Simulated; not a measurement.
# VAu4 under changes of volume

One of the cells (16.980 Å³/atom); the others are scaled copies at fixed shape and fractional positions:

```
Au V
1.0
    -3.24553    3.24553    2.01503
     3.24553   -3.24553    2.01503
     3.24553    3.24553   -2.01503
Au V
4 1
Cartesian
  3.9168 1.3290 0.0000
  -0.6713 1.9165 2.0150
  1.9165 0.6713 2.0150
  1.3290 2.5742 0.0000
  0.0000 0.0000 0.0000
```

The cell is a database's computed one.

| Item | Value |
| --- | --- |
| Program | unnamed code |
| Functional | PBE |
| Potentials or basis | built-in PAW |
| Cutoff | 420 eV (not typed: the program's choice for these potentials) |
| k mesh | 8 × 8 × 8 |
| Occupations | fermi-dirac, width 0.05 eV |
| Spin | collinear spin, ferromagnetic start |
| Starting moments | [0.0, 0.0, 0.0, 0.0, 2.0] μB |

| volume (Å³/atom) | energy over the lowest point (meV/atom) | pressure (GPa) | moment (μB per cell) | largest force (eV/Å) |
| --- | --- | --- | --- | --- |
| 15.961 | ? | ? | ? | ? |
| 16.301 | 21.58 | 8.7 | 1.84 | 0.038 |
| 16.641 | 7.28 | 5.0 | 1.88 | 0.052 |
| 16.980 | 0.41 | 1.7 | 1.92 | 0.065 |
| 17.320 | 0.00 | -1.1 | 1.98 | 0.074 |
| 17.659 | 5.15 | -3.5 | 2.05 | 0.081 |
| 17.999 | 15.03 | -5.6 | 2.14 | 0.086 |

Problem. What does the run at 15.961 Å³/atom give?

Solution. Energy over the lowest point 44.36 meV/atom; pressure 13.0 GPa; moment 1.81 μB per cell; largest force 0.022 eV/Å.

Worked out: A Birch-Murnaghan fit of order 3 (a polynomial in V^(-2/3)) to the other rows has its minimum at 17.17 Å³/atom with B0 = V·E''(V) = 141 GPa and B' = 6.6 at fixed shape and positions, which overstates the stiffness. It gives 44.56 meV/atom at 15.961 Å³/atom, against the run's 44.36, and -dE/dV = 13.1 GPa, against 13.0. A parabola through the other rows of the moment, of slope 0.038 μB per Å³/atom there, extrapolates to 1.82 μB, against the run's 1.81.

Energies are extrapolated to zero smearing.

Run times: 7 timed runs behind this (PBE single point; inputs of 5 atoms) took 18 to 23 s of wall time each (median 20 s), on 2 threads of AMD EPYC 7B13 (Zen 3). Launch command: `dft run input.yaml --threads 2 --pin off --max-ram 5120MiB --backend cpu --events-out ev --progress --plain --runs-dir out`. The hosts were shared, and the program was a development build.
